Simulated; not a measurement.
# TiS (P-6m2): further runs

One crystal, TiS, is run at these levels: PBEsol; tasks: relaxation of cell and atoms.

Program: an electronic-structure code. These are calculated values, not measurements. Logs are shortened: lines on timing, memory, paths and dates and some standing lists are left out, and cuts for length are marked.

## Step 1: The structure

Symmetry: P-6m2, No. 187, hexagonal system. The conventional cell has a = 3.267 Å, b = 3.267 Å, c = 3.217 Å, α = 90.00°, β = 90.00°, γ = 120.00°. Around Ti (site symmetry -6m2) lie 6 S at 2.48 Å. S (site symmetry -6m2) is surrounded by 6 Ti at 2.48 Å.

The cell comes from a database or a generator and needn't be the stable form of this composition.

## Step 2: Relaxation of cell and atoms, PBEsol

input.yaml

```yaml
crystal:
  lattice:
    - [3.2671707815, 0.0, 0.0]
    - [-1.6335853908, 2.8294528953, 0.0]
    - [0.0, 0.0, 3.21706211]
  atoms:
    - { symbol: Ti, position: [0.6666666667, 0.3333333333, 0.0] }
    - { symbol: S, position: [0.0, 0.0, 0.5] }
hamiltonian:
  xc: pbesol
  pseudopotentials: { kind: paw }
kpoints:
  mp_grid: { grid: [9, 9, 8] }
scf:
  occupations: { method: fermi_dirac, width: 0.05 }
output:
  forces: true
  stress: true
  eigenvalues: true
relax:
  f_tol: 0.01
  max_steps: 40
  cell: { stress_tol: 0.05 }
```

Potentials or basis: built-in PAW.

Run with:

```bash
$ dft run input.yaml --threads 2 --pin off --max-ram 5632MiB --backend cpu --events-out ev --progress --plain --runs-dir out
```

Log:

```text
Warning: RAYON_NUM_THREADS=2 ignored (pool sized by the plan → 2); use --threads N
Engine: dft, aarch64-unknown-linux-gnu
Pseudopotentials: kind: paw
Pseudopotential: Ti, paw, valence charge 12, recommended cutoff 420 eV (normal), Ti.paw
Pseudopotential: S, paw, valence charge 6, recommended cutoff 420 eV (normal), S.paw
Functional definition: PBEsol
  exchange = pbesol_x
  correlation = pbesol_c
Crystal: 2 atoms, lattice volume = 29.740 Å³
Basis set: ecut = 420 eV, 611 PW (Γ), exchange–correlation on 48×48×48 points (8 copies of the dense FFT grid, shifted against one another)
Bands: 13, of which v1, the nominal top of the filled ones, is band 9 counted from 1 (8 counted from 0)
Symmetry: 12 space group operations
Space group: P-6m2 (ITA 187), of the structure as read, at distance tolerance 3.1e-5 Å
k-points: 60 of 648 (time reversal used)
Non-local potential: Ti, projectors of the file, l = 0: 3, l = 1: 2, l = 2: 3, l = 3: 1
Non-local potential: S, projectors of the file, l = 0: 2, l = 1: 2, l = 2: 2
PAW form: soft (Blöchl's): semilocal exchange-correlation on the pseudo side does not see the compensation charge
PAW frozen core: Ti, regenerated for the run's functional, and the local potential with it (the file was generated under x = pbe(κ = 0.804, μ = 0.2195149727645171), c = pbe(β = 0.06672455060314922))
PAW frozen core: S, regenerated for the run's functional, and the local potential with it (the file was generated under x = pbe(κ = 0.804, μ = 0.2195149727645171), c = pbe(β = 0.06672455060314922))
PAW one-centre angular grid: Ti, 590 points (default); XC on 64 Gauss nodes
PAW one-centre angular grid: S, 110 points (default); XC on 64 Gauss nodes
Initial density: superposition of atomic densities (neutral atoms: chi_scale 0, normalization atom), corrected by the library's trained network
Initial wavefunctions: pseudopotential atomic-orbital guess
Functional: x = pbesol(κ = 0.804, μ = 0.12345679012345678), c = pbesol(β = 0.046)
SCF iter   1: F=—  HF=-3362.069482 eV  |F-HF|=—  |Δ(HF+E_count)|=         —  Δρ=9.57e-3  dr2=2.41e-2  ethr=1.77e-3  ⟨swp⟩=5.0  Hψ=4221  notcnv=0
preconditioner: auto → none  [metal: Δε(μ)=0.107 eV  Ē_g=8.090 eV  σ=0.050 eV  W_gap=0.49  n_scr=8 (ndim 8)  ℏωp=21.5 eV  f_vac=0.000  D(μ)=0.28/eV (n_scr^D=0)  sad-step TF]
SCF iter   2: F=—  HF=-3362.063391 eV  |F-HF|=—  |Δ(HF+E_count)|=   6.09e-3  Δρ=4.78e-3  dr2=6.41e-3  ethr=1.34e-4  ⟨swp⟩=2.0  Hψ=1496  notcnv=0
SCF iter   3: F=—  HF=-3362.061775 eV  |F-HF|=—  |Δ(HF+E_count)|=   1.62e-3  Δρ=4.91e-4  dr2=3.85e-5  ethr=3.56e-5  ⟨swp⟩=2.5  Hψ=1435  notcnv=0
SCF iter   4: F=—  HF=-3362.061773 eV  |F-HF|=—  |Δ(HF+E_count)|=   2.61e-6  Δρ=7.55e-5  dr2=1.98e-6  ethr=2.14e-7  ⟨swp⟩=2.4  Hψ=1280  notcnv=0
iter 5 did not close the SCF: its close was put off for the readings that it lacked (scf_convergence_deferred on its scf_iter line)
SCF iter   5: F=-3362.061773 eV  HF=-3362.061773 eV  |F-HF|=9.04e-9  |Δ(HF+E_count)|=   2.00e-7  Δρ=1.37e-5  dr2=4.23e-8  ethr=1.10e-8  ⟨swp⟩=2.0  Hψ=1079  notcnv=0
SCF iter   6: F=-3362.061773 eV  HF=-3362.061773 eV  |F-HF|=3.39e-10  |Δ(HF+E_count)|=   9.26e-9  Δρ=1.84e-6  dr2=5.21e-10  ethr=2.35e-10  ⟨swp⟩=2.2  Hψ=2537  notcnv=0
SCF 1 converged in 6 iterations: F = -3362.061773 eV  dr2 = 5.21e-10
relax step   1: F+E_penalty+E_count = -3362.06177258 eV  Δ(F+E_penalty+E_count) = +0.000e0 eV  max|allowed force component| = 9.252e-18 eV/Å  Δτ_max = 0.0000 Å  P = -5.518 GPa  Ω = 29.740 Å³  (6 SCF iters, dr2 threshold 1.00e-7 eV, accepted)
Crystal: 2 atoms, lattice volume = 28.683 Å³
Basis set: ecut = 420 eV, 551 PW (Γ), exchange–correlation on 48×48×48 points (8 copies of the dense FFT grid, shifted against one another)
Initial density: handed on by an earlier stage of this run
Initial wavefunctions: those handed on with the density
iter 1 solved again at ethr=6.83e-6 eV; its pass at ethr=3.10e-3 eV (dr2=1.23e-3 eV) is discarded
SCF iter   1: F=—  HF=-3362.081095 eV  |F-HF|=—  |Δ(HF+E_count)|=         —  Δρ=1.78e-3  dr2=1.34e-3  ethr=6.83e-6  ⟨swp⟩=2.0  Hψ=5079  notcnv=0
preconditioner: auto → none  [metal: Δε(μ)=0.107 eV  Ē_g=8.227 eV  σ=0.050 eV  W_gap=0.44  n_scr=8 (ndim 8)  ℏωp=21.9 eV  f_vac=0.000  D(μ)=0.32/eV (n_scr^D=0)]
SCF iter   2: F=—  HF=-3362.080760 eV  |F-HF|=—  |Δ(HF+E_count)|=   3.35e-4  Δρ=7.03e-4  dr2=1.68e-4  ethr=6.83e-6  ⟨swp⟩=2.2  Hψ=1051  notcnv=0
SCF iter   3: F=—  HF=-3362.080737 eV  |F-HF|=—  |Δ(HF+E_count)|=   2.36e-5  Δρ=1.09e-4  dr2=2.53e-6  ethr=9.35e-7  ⟨swp⟩=2.3  Hψ=1052  notcnv=0
iter 4 did not close the SCF: its close was put off for the readings that it lacked (scf_convergence_deferred on its scf_iter line)
SCF iter   4: F=-3362.080737 eV  HF=-3362.080737 eV  |F-HF|=7.42e-10  |Δ(HF+E_count)|=   5.39e-7  Δρ=1.70e-5  dr2=5.69e-8  ethr=1.41e-8  ⟨swp⟩=2.2  Hψ=952  notcnv=0
iter 5 did not close the SCF: its close was put off for the readings that it lacked (scf_convergence_deferred on its scf_iter line)
SCF iter   5: F=-3362.080737 eV  HF=-3362.080737 eV  |F-HF|=8.28e-11  |Δ(HF+E_count)|=   1.53e-8  Δρ=2.96e-6  dr2=1.05e-9  ethr=3.16e-10  ⟨swp⟩=2.5  Hψ=1181  notcnv=0
SCF iter   6: F=-3362.080737 eV  HF=-3362.080737 eV  |F-HF|=1.82e-11  |Δ(HF+E_count)|=  2.30e-10  Δρ=6.26e-7  dr2=6.72e-11  ethr=5.84e-12  ⟨swp⟩=1.0  Hψ=2341  notcnv=0
SCF 2 converged in 6 iterations: F = -3362.080737 eV  dr2 = 6.72e-11
relax step   2: F+E_penalty+E_count = -3362.08073714 eV  Δ(F+E_penalty+E_count) = -1.896e-2 eV  max|allowed force component| = 1.156e-17 eV/Å  Δτ_max = 0.0000 Å  P = -0.476 GPa  Ω = 28.683 Å³  energy of the carried Pulay correction = +1.029e-4 eV  (6 SCF iters, dr2 threshold 2.00e-7 eV, accepted)
Crystal: 2 atoms, lattice volume = 28.619 Å³
Basis set: ecut = 420 eV, 575 PW (Γ), exchange–correlation on 48×48×48 points (8 copies of the dense FFT grid, shifted against one another)
iter 1 solved again at ethr=1.89e-6 eV; its pass at ethr=3.10e-3 eV (dr2=3.41e-4 eV) is discarded
SCF iter   1: F=—  HF=-3362.081557 eV  |F-HF|=—  |Δ(HF+E_count)|=         —  Δρ=9.19e-4  dr2=3.15e-4  ethr=1.89e-6  ⟨swp⟩=2.0  Hψ=4971  notcnv=0
preconditioner: auto → none  [metal: Δε(μ)=0.086 eV  Ē_g=8.262 eV  σ=0.050 eV  W_gap=0.40  n_scr=8 (ndim 8)  ℏωp=21.9 eV  f_vac=0.000  D(μ)=0.30/eV (n_scr^D=0)]
SCF iter   2: F=—  HF=-3362.081441 eV  |F-HF|=—  |Δ(HF+E_count)|=   1.16e-4  Δρ=2.67e-4  dr2=1.73e-5  ethr=1.75e-6  ⟨swp⟩=2.2  Hψ=1035  notcnv=0
SCF iter   3: F=—  HF=-3362.081432 eV  |F-HF|=—  |Δ(HF+E_count)|=   9.22e-6  Δρ=6.57e-5  dr2=4.61e-7  ethr=9.61e-8  ⟨swp⟩=2.1  Hψ=1040  notcnv=0
iter 4 did not close the SCF: its close was put off for the readings that it lacked (scf_convergence_deferred on its scf_iter line)
SCF iter   4: F=-3362.081432 eV  HF=-3362.081432 eV  |F-HF|=4.00e-9  |Δ(HF+E_count)|=   5.61e-8  Δρ=1.07e-5  dr2=9.97e-9  ethr=2.56e-9  ⟨swp⟩=2.1  Hψ=1053  notcnv=0
iter 5 did not close the SCF: its close was put off for the readings that it lacked (scf_convergence_deferred on its scf_iter line)
SCF iter   5: F=-3362.081432 eV  HF=-3362.081432 eV  |F-HF|=1.94e-10  |Δ(HF+E_count)|=   5.31e-9  Δρ=2.23e-6  dr2=4.67e-10  ethr=5.54e-11  ⟨swp⟩=2.4  Hψ=1189  notcnv=0
SCF iter   6: F=-3362.081432 eV  HF=-3362.081432 eV  |F-HF|=9.09e-13  |Δ(HF+E_count)|=  2.56e-10  Δρ=8.70e-8  dr2=1.98e-12  ethr=2.59e-12  ⟨swp⟩=1.0  Hψ=2275  notcnv=0
SCF 3 converged in 6 iterations: F = -3362.081432 eV  dr2 = 1.98e-12
relax step   3: F+E_penalty+E_count = -3362.08143233 eV  Δ(F+E_penalty+E_count) = -6.952e-4 eV  max|allowed force component| = 2.544e-17 eV/Å  Δτ_max = 0.0000 Å  P = +0.126 GPa  Ω = 28.619 Å³  energy of the carried Pulay correction = +1.091e-4 eV  (6 SCF iters, dr2 threshold 2.00e-7 eV, accepted)
Crystal: 2 atoms, lattice volume = 28.630 Å³
iter 1 solved again at ethr=1.33e-7 eV; its pass at ethr=3.10e-3 eV (dr2=2.40e-5 eV) is discarded
SCF iter   1: F=—  HF=-3362.081543 eV  |F-HF|=—  |Δ(HF+E_count)|=         —  Δρ=2.53e-4  dr2=2.41e-5  ethr=1.33e-7  ⟨swp⟩=2.0  Hψ=4840  notcnv=0
preconditioner: auto → none  [metal: Δε(μ)=0.079 eV  Ē_g=8.260 eV  σ=0.050 eV  W_gap=0.36  n_scr=8 (ndim 8)  ℏωp=21.9 eV  f_vac=0.000  D(μ)=0.30/eV (n_scr^D=0)]
SCF iter   2: F=—  HF=-3362.081532 eV  |F-HF|=—  |Δ(HF+E_count)|=   1.15e-5  Δρ=7.33e-5  dr2=1.27e-6  ethr=1.33e-7  ⟨swp⟩=2.2  Hψ=1050  notcnv=0
iter 3 did not close the SCF: its close was put off for the readings that it lacked (scf_convergence_deferred on its scf_iter line)
SCF iter   3: F=-3362.081531 eV  HF=-3362.081531 eV  |F-HF|=1.37e-10  |Δ(HF+E_count)|=   4.24e-7  Δρ=1.85e-5  dr2=3.79e-8  ethr=7.06e-9  ⟨swp⟩=2.0  Hψ=1020  notcnv=0
iter 4 did not close the SCF: its close was put off for the readings that it lacked (scf_convergence_deferred on its scf_iter line)
SCF iter   4: F=-3362.081531 eV  HF=-3362.081531 eV  |F-HF|=1.67e-10  |Δ(HF+E_count)|=   1.95e-9  Δρ=3.46e-6  dr2=1.17e-9  ethr=2.11e-10  ⟨swp⟩=2.1  Hψ=1048  notcnv=0
iter 5 did not close the SCF: its close was put off for the readings that it lacked (scf_convergence_deferred on its scf_iter line)
SCF iter   5: F=-3362.081531 eV  HF=-3362.081531 eV  |F-HF|=1.36e-11  |Δ(HF+E_count)|=  3.82e-10  Δρ=6.04e-7  dr2=3.60e-11  ethr=6.48e-12  ⟨swp⟩=2.5  Hψ=1258  notcnv=0
SCF iter   6: F=-3362.081531 eV  HF=-3362.081531 eV  |F-HF|=9.09e-13  |Δ(HF+E_count)|=  1.82e-11  Δρ=5.05e-8  dr2=6.76e-13  ethr=1.00e-12  ⟨swp⟩=1.0  Hψ=1800  notcnv=0
SCF 4 converged in 6 iterations: F = -3362.081531 eV  dr2 = 6.76e-13
relax step   4: F+E_penalty+E_count = -3362.08153132 eV  Δ(F+E_penalty+E_count) = -9.900e-5 eV  max|allowed force component| = 1.850e-17 eV/Å  Δτ_max = 0.0000 Å  P = -0.002 GPa  Ω = 28.630 Å³  energy of the carried Pulay correction = +1.081e-4 eV  (6 SCF iters, dr2 threshold 2.00e-7 eV, accepted)
Initial wavefunctions: pseudopotential atomic-orbital guess (no wavefunctions were taken with the density)
iter 1 solved again at ethr=4.00e-8 eV; its pass at ethr=3.10e-3 eV (dr2=7.19e-6 eV) is discarded
SCF iter   1: F=—  HF=-3362.081437 eV  |F-HF|=—  |Δ(HF+E_count)|=         —  Δρ=2.31e-5  dr2=1.97e-8  ethr=4.00e-8  ⟨swp⟩=3.0  Hψ=6438  notcnv=0
preconditioner: auto → none  [metal: Δε(μ)=0.077 eV  Ē_g=8.259 eV  σ=0.050 eV  W_gap=0.35  n_scr=8 (ndim 8)  ℏωp=21.9 eV  f_vac=0.000  D(μ)=0.30/eV (n_scr^D=0)]
SCF iter   2: F=—  HF=-3362.081433 eV  |F-HF|=—  |Δ(HF+E_count)|=   3.58e-6  Δρ=1.12e-5  dr2=4.18e-9  ethr=1.10e-10  ⟨swp⟩=2.5  Hψ=1283  notcnv=0
SCF iter   3: F=—  HF=-3362.081433 eV  |F-HF|=—  |Δ(HF+E_count)|=   6.77e-9  Δρ=9.03e-7  dr2=9.83e-11  ethr=2.32e-11  ⟨swp⟩=2.1  Hψ=1294  notcnv=0
iter 4 did not close the SCF: its close was put off for the readings that it lacked (scf_convergence_deferred on its scf_iter line)
SCF iter   4: F=-3362.081433 eV  HF=-3362.081433 eV  |F-HF|=9.09e-13  |Δ(HF+E_count)|=  1.91e-11  Δρ=1.41e-7  dr2=1.57e-12  ethr=1.00e-12  ⟨swp⟩=3.0  Hψ=1289  notcnv=0
iter 5 did not close the SCF: its close was put off for the readings that it lacked (scf_convergence_deferred on its scf_iter line)
SCF iter   5: F=-3362.081433 eV  HF=-3362.081433 eV  |F-HF|=4.55e-13  |Δ(HF+E_count)|=  4.55e-13  Δρ=1.77e-8  dr2=8.53e-14  ethr=1.00e-12  ⟨swp⟩=1.0  Hψ=780  notcnv=0
iter 6 did not close the SCF: its close was put off for the readings that it lacked (scf_convergence_deferred on its scf_iter line)
SCF iter   6: F=-3362.081433 eV  HF=-3362.081433 eV  |F-HF|=4.55e-13  |Δ(HF+E_count)|=  1.36e-12  Δρ=3.42e-9  dr2=1.90e-15  ethr=1.00e-12  ⟨swp⟩=1.0  Hψ=780  notcnv=0
iter 7 did not close the SCF: its close was put off for the readings that it lacked (scf_convergence_deferred on its scf_iter line)
SCF iter   7: F=-3362.081433 eV  HF=-3362.081433 eV  |F-HF|=1.82e-12  |Δ(HF+E_count)|=  1.82e-12  Δρ=5.81e-10  dr2=6.21e-17  ethr=1.00e-12  ⟨swp⟩=1.0  Hψ=780  notcnv=0
SCF iter   8: F=-3362.081433 eV  HF=-3362.081433 eV  |F-HF|=4.55e-13  |Δ(HF+E_count)|=  9.09e-13  Δρ=1.20e-10  dr2=2.24e-18  ethr=1.00e-12  ⟨swp⟩=1.6  Hψ=1842  notcnv=0
SCF 5 converged in 8 iterations: F = -3362.081433 eV  dr2 = 2.24e-18
relax step   5: F+E_penalty+E_count = -3362.08143348 eV  Δ(F+E_penalty+E_count) = +9.784e-5 eV  max|allowed force component| = 6.939e-18 eV/Å  Δτ_max = 0.0000 Å  P = -0.002 GPa  Ω = 28.630 Å³  stress off target by 8.19e-3 GPa  SCF on the basis re-selected at this cell (its energy is not comparable with the rows above)  (8 SCF iters)
basis re-selected at this cell: Δ(F+E_penalty+E_count) = +9.784e-5 eV, ΔP = -0.000 GPa vs the last step (what re-selecting the basis moved, of the pressure what is left beyond the Pulay correction that the steps carried, after the strain that the cell walked since its last selection, with what the two solves' SCF thresholds leave and, on support functions, any second-order correction that the steps lacked; it is no measure of the basis error at this ecutwfc). This SCF's stress stands 8.19e-3 GPa from its target on what of the cell is left free (relax.cell.stress_tol is 5.00e-2 GPa) and its largest allowed force component is 6.94e-18 eV/Å (relax.f_tol is 1.00e-2 eV/Å): within both
SCF converged after 8 iterations
Free energy (F): -3362.081433 eV
Harris-Foulkes:  -3362.081433 eV  (|F-HF|=4.55e-13)
Internal energy: -3362.078670 eV  (E = F + TS)
E sigma→0 (E₀):  -3362.080052 eV
Entropy (-TS):   -0.002763 eV (-1.382 meV/atom)
Fermi energy:    14.071054 eV
--- Per-component energies (eV) ---
  E_band       = -120.440745
  E_kinetic    = 384.997694
  E_local      = -904.676687  (includes V_loc(G=0)·N_el)
  E_nonlocal   = 37.327804
  E_hartree    = 375.362980
  E_xc         = -195.929717
  E_vxc        = -213.074838  (∫ρ·V_xc dr)
  E_paw        = -1606.927833  (= ΣΔE_a)
  E_vpaw       = -175.740794  (= ΣTr[D̂ρ^β])
  E_aug_tail   = 0.000117  (compensation charges beyond the density's cutoff)
  E_ewald      = -1452.434361
  E_core_change = 0.201334  (= ΣΔE_core)
  E_smearing   = -0.002763  (= −TS)
  E_closure    = 0.000000  (closes the sum)
  Σ components = -3362.081433   (vs F -3362.081433, Δ=0.00e0)
--- Forces (eV/Å), atoms counted from 1 ---
  atom   1  Ti    -0.00000000     0.00000000    -0.00000000
  atom   2  S     -0.00000000     0.00000000    -0.00000000
  max |Σ_I F_I| component: 1.39e-16 eV/Å
--- Stress (GPa, compression-positive) ---
        0.001098      -0.000000       0.000000
       -0.000000       0.001098      -0.000000
       -0.000000      -0.000000      -0.008192
  P = ⅓ Tr σ = -0.0020 GPa (-0.020 kbar)
--- Band table (eV; the first three rows and the last of 60) ---
  k-point 0: bands = ["-42.8083", "-19.2422", "-19.0564", "-19.0564", "-1.8552", "10.9102", "10.9102", "11.3736", "11.8026", "15.4563", "15.4563", "16.8867", "16.8867"]
  k-point 1: bands = ["-42.8058", "-19.2755", "-19.0536", "-19.0536", "-1.6742", "9.8282", "11.0019", "11.0019", "13.0279", "14.9341", "14.9341", "17.1635", "17.1635"]
  k-point 2: bands = ["-42.7996", "-19.3551", "-19.0467", "-19.0467", "-1.1894", "8.0214", "11.2218", "11.2218", "14.2609", "14.2609", "14.2649", "17.0412", "17.0412"]
  k-point 59: bands = ["-42.7620", "-19.3898", "-19.2043", "-19.1794", "0.6356", "7.4381", "7.8021", "9.2617", "13.9188", "16.3070", "16.6333", "17.5677", "18.4254"]
--- Relaxed structure (4 steps of the walk, 4 accepted, 1 SCFs on fresh bases) ---
  F+E_penalty+E_count = -3362.08143348 eV   max|allowed force component| = 6.939e-18 eV/Å   (the final SCF, on the basis selected at the relaxed cell)
  cell:  # Å, volume = 28.6297 Å³
    - [3.2236430393611966, 2.8482865266251863e-11, 1.4792121377238022e-18]
    - [-1.6118215197052652, 2.791756764805434, -7.396060688732216e-19]
    - [1.4565254280104685e-18, -2.0664700737474627e-33, 3.181206977694463]
  atoms:
    - { symbol: Ti, position: [0.6666666666666666, 0.33333333333333337, 1.4444474582904269e-34] }
    - { symbol: S, position: [-2.7755575615628914e-17, -6.806722067338769e-35, 0.5000000000000001] }
```

It took 5.6 s on 2 threads of Arm Neoverse V2, shared host; peak memory 0.33 GiB.

Results:

```
Free energy                            : -3362.0814 eV
Relaxed volume                         : 14.31 Å³/atom
Relaxed cell                           : a = 3.224 Å, b = 3.224 Å, c = 3.181 Å, α = 90.00°, β = 90.00°, γ = 120.00°
Space group after relaxing (to 0.05 Å) : P-6m2 (No. 187)
Energy gained by relaxing              : 9.8 meV/atom
Ionic steps                            : 5
Pressure after relaxing                : 0.0 GPa
Band gap on the k mesh                 : none (metal or under the smearing width)
```

Step by step:
```
step  energy change (eV)  largest force (eV/Å)  volume (Å³)
   1              0.0000                0.0000        29.74
   2             -0.0190                0.0000        28.68
   3             -0.0197                0.0000        28.62
   4             -0.0198                0.0000        28.63
   5             -0.0197                0.0000        28.63
```

Final structure:
```xyz
2
Lattice="3.2236 0.0000 0.0000 -1.6118 2.7918 0.0000 0.0000 0.0000 3.1812" Properties=species:S:1:pos:R:3 pbc="T T T"
Ti    1.6118    0.9306    0.0000
S     0.0000    0.0000    1.5906
```

Caveat: the plane-wave basis is chosen anew once the cell has moved, so the energies of steps on either side of that aren't comparable; the PAW data sets come from PBE, with cores solved anew for the run's functional, which leaves a small shift of forces and pressure.

## Step 3: Relaxation of cell and atoms, PBEsol, target pressure 2 GPa, at which the enthalpy is minimised

input.yaml, as its differences from that of step 2:

```diff
@@ -19,2 +19,6 @@
   eigenvalues: true
+  write_density: true
+  write_potential: true
+  elf: true
+  volumetric_format: npy
 relax:
@@ -22,2 +26,2 @@
   max_steps: 40
-  cell: { stress_tol: 0.05 }
+  cell: { stress_tol: 0.05, p_target: 2.0 }
```

Potentials or basis: built-in PAW.

Run with:

```bash
$ dft run input.yaml --threads 2 --pin off --max-ram 5632MiB --backend cpu --events-out ev --progress --plain --runs-dir out
```

It took 5.9 s on 2 threads of Arm Neoverse V2, shared host; peak memory 0.33 GiB.

The run converged. Its results:

```
Free energy                                            : -3362.0792 eV
Relaxed volume                                         : 14.14 Å³/atom
Relaxed cell                                           : a = 3.208 Å, b = 3.208 Å, c = 3.173 Å, α = 90.00°, β = 90.00°, γ = 120.00°
Space group after relaxing (to 0.05 Å)                 : P-6m2 (No. 187)
Energy change on relaxing (the enthalpy is what falls) : -8.7 meV/atom
Ionic steps                                            : 5
Pressure after relaxing                                : 2.0 GPa
Band gap on the k mesh                                 : none (metal or under the smearing width)
```

The path:
```
step  energy change (eV)  largest force (eV/Å)  volume (Å³)
   1              0.0000                0.0000        29.74
   2             -0.0160                0.0000        28.28
   3             -0.0173                0.0000        28.26
   4             -0.0176                0.0000        28.27
   5             -0.0175                0.0000        28.27
```

Final structure:
```
Ti S
1.0
     3.20775    0.00000    0.00000
    -1.60388    2.77800    0.00000
     0.00000    0.00000    3.17270
Ti S
1 1
Direct
  0.66667 0.33333 0.00000
  0.00000 0.00000 0.50000
```

Levels at points of the mesh, in eV from the Fermi level:
```csv
k point,band 5,band 6,band 7,band 8,band 9,band 10,band 11,band 12,band 13
"(0.00, 0.00, 0.00)",-16.00,-3.16,-3.16,-2.71,-2.31,1.41,1.41,2.87,2.87
"(0.00, 0.00, -0.50)",-14.42,-8.14,-2.59,-2.59,-0.06,-0.06,1.85,2.00,2.00
```

Caveat: the plane-wave basis is chosen anew once the cell has moved, so the energies of steps on either side of that aren't comparable; the PAW data sets come from PBE, with cores solved anew for the run's functional, which leaves a small shift of forces and pressure.

[end of part 1 of 2]
